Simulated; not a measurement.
## CeP2

Method: PBE, scalar-relativistic; no spin polarisation; PAW, 420 eV, Γ-centred 6×4×4 mesh, 0.05 eV Gaussian smearing; PAW files: the program's generated set soft_2.

```
Ce P
1.0
     4.03438    0.00000   -0.03467
     0.00000    6.36774    0.00000
    -2.83641    0.00000    9.61224
Ce P
4 8
Direct
  0.07920 0.68317 0.86332
  0.92080 0.31683 0.13668
  0.92080 0.18317 0.63668
  0.07920 0.81683 0.36332
  0.53538 0.14561 0.32547
  0.46462 0.85439 0.67453
  0.69746 0.63259 0.55188
  0.30254 0.13259 0.94812
  0.53538 0.35439 0.82547
  0.69746 0.86741 0.05188
  0.30254 0.36741 0.44812
  0.46462 0.64561 0.17453
```

The chain of runs began from a structure of the Materials Project database, expanded in volume; all values here are this work's own. Such entries can be computed or ordered models and not known phases.

The cell above was scaled in volume, and shape and atoms were relaxed at each volume within its symmetry. Energies are counted from the cell above.

The cell is relaxed to zero pressure at this level.

```json
{"V (Å³/atom)": "19.397", "ΔE (meV/atom)": "15.15", "P from the stress (GPa)": "4.50"}
{"V (Å³/atom)": "19.705", "ΔE (meV/atom)": "7.84", "P from the stress (GPa)": "3.17"}
{"V (Å³/atom)": "20.115", "ΔE (meV/atom)": "1.90", "P from the stress (GPa)": "1.52"}
{"V (Å³/atom)": "20.526", "ΔE (meV/atom)": "0.00", "P from the stress (GPa)": "-0.01"}
{"V (Å³/atom)": "20.936", "ΔE (meV/atom)": "1.84", "P from the stress (GPa)": "-1.41"}
{"V (Å³/atom)": "21.347", "ΔE (meV/atom)": "7.10", "P from the stress (GPa)": "-2.70"}
{"V (Å³/atom)": "21.963", "ΔE (meV/atom)": "20.76", "P from the stress (GPa)": "-4.40"}
{"V (Å³/atom)": "22.579", "ΔE (meV/atom)": "40.49", "P from the stress (GPa)": "-5.84"}
```

Task: Do the energies and the pressures agree? Compare −ΔE/ΔV between neighbouring points (1 meV/Å³ = 0.1602 GPa) with the mean of their pressures.

Result: 
```tsv
interval (Å³/atom)	−ΔE/ΔV (GPa)	mean P (GPa)
19.40 to 19.70	3.8	3.8
19.70 to 20.12	2.3	2.3
20.12 to 20.53	0.7	0.8
20.53 to 20.94	-0.7	-0.7
20.94 to 21.35	-2.1	-2.1
21.35 to 21.96	-3.6	-3.5
21.96 to 22.58	-5.1	-5.1
```
They differ by 0.03 GPa at most.

Task: What do the two routes give for V0, B0 and B0′?

Result: A third-order Birch–Murnaghan fit of the energies: V0 = 20.52 Å³/atom, B0 = 73 GPa, B0′ = 3.5. A polynomial of P in ln V, with B = −dP/d ln V at P = 0: V0 = 20.52 Å³/atom, B0 = 73 GPa, B0′ = 3.3.

B0·V0 = 72.6 GPa × 20.52 Å³ = 9.30 eV/atom sets the scale: near the minimum ΔE ≈ ½ B0 V0 x², with x = V/V0 − 1, and a pressure of 0.7 GPa squeezes the volume by about 1 %. At the ends of the curve: x = −5.5 % predicts 13.9 meV/atom and the run gives 15.2; x = +10.0 % predicts 46.7 meV/atom and the run gives 40.5. Compression costs more and expansion less than the parabola says, since the crystal stiffens as it shrinks; B0′ measures that.

For elements this heavy, spin–orbit coupling would shift levels and gaps; it isn't included here. Spin polarisation wasn't allowed in this run, so with an open shell this may not be the ground state. The run is a metal.

Wall-clock times with 12 atoms in the input, where recorded: PBE single point, 57 s; PBE fixed-volume relaxation (7 runs), 62 to 69 s each. They ran on 4 threads of Intel Xeon at 2.8 GHz (Skylake/Cascade Lake). Launch command: `dft run input.yaml --threads 4 --pin off --max-ram 8192MiB --backend cpu --events-out ev --progress --plain --runs-dir out`. The times give a sense of scale, and aren't a controlled comparison. The hosts were shared with other jobs. The program was a development build.
